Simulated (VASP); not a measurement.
# FeO: an input that fails (self-consistent run)

FeO, Fm-3m (no. 225), 2 atoms in the cell.

INCAR:
```
ALGO = Normal
EDIFF = 1E-5
ENCUT = 250
ISIF = 2
ISMEAR = 0
ISYM = -1
LASPH = True
LCHARG = False
LREAL = False
LWANNIER90_RUN = True
LWAVE = False
NELM = 40
NUM_WANN = 4
PREC = Normal
SIGMA = 0.05
WANNIER90_WIN = "num_iter = 20
begin projections
random
end projections"
```

KPOINTS:
```
k-points
0
Gamma
  5 5 5
```

POSCAR:
```
FeO
1.0
    0.0000000000      2.1554000000      2.1554000000
    2.1554000000      0.0000000000      2.1554000000
    2.1554000000      2.1554000000      0.0000000000
Fe O
1 1
Direct
    0.0000000000      0.0000000000      0.0000000000
    0.5000000000      0.5000000000      0.5000000000
```

Commands:
```
cat potpaw_PBE.64/Fe/POTCAR potpaw_PBE.64/O/POTCAR > POTCAR
mpirun -np 1 vasp_std > vasp.out
```

VASP stops with:
```
VASP was compiled without the VASP2WANNIER90 interface. ---->  I REFUSE TO CONTINUE WITH THIS SICK JOB ... BYE!!! <----
```

Cause: an option that this build lacks.

The PBE single point behind this (2 atoms in its input) lasted 0.7 s of wall time on one MPI rank of Intel Xeon Platinum 8488C (Sapphire Rapids). The host was shared with other jobs, which can slow a run.
